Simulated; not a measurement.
**MoW: the effect of functional**

Crystal: MoW.

```
CELL_PARAMETERS angstrom
1.61026 -2.27812 0.00000
1.61026 2.27812 0.00000
0.00000 0.00000 4.57459
ATOMIC_POSITIONS crystal
W 0.50000 0.50000 0.50000
Mo 0.00000 0.00000 0.00000
```

The cell comes from a database or a generator and needn't be the stable form of this composition.

The cell isn't the ideal one: volume scaled by 1.06.

Alike in all runs:

```yaml
Program: an electronic-structure code
Task: single point
Potentials_or_basis: built-in PAW
k_mesh: 10 × 10 × 6
Occupations: fermi-dirac, width 0.05 eV
Spin: no spin polarisation
```

| functional | cutoff | pressure (GPa) |
| --- | --- | --- |
| LDA | 420 eV (not typed: the program's choice for these potentials) | -24.5 |
| PBEsol | 420 eV (not typed: the program's choice for these potentials) | -19.9 |
| r2SCAN | 500 eV (not typed: the program's choice for these potentials) | ? |

Q: What does the run with functional r2SCAN give?

A: Pressure -15.8 GPa.

Caveats: the PAW data sets come from PBE, with cores solved anew for the run's functional, which leaves a small shift of forces and pressure.

Runs at the PBE level aren't shown here.

Wall-clock times with 2 atoms in the input: PBEsol single point, 2.6 s; LDA single point, 4.7 s; r2SCAN single point, 8.9 s. They ran on one thread of Intel Xeon at 2.3 GHz. This isn't a like-for-like benchmark. The hosts were shared, so the times are rough. The program was a development build.
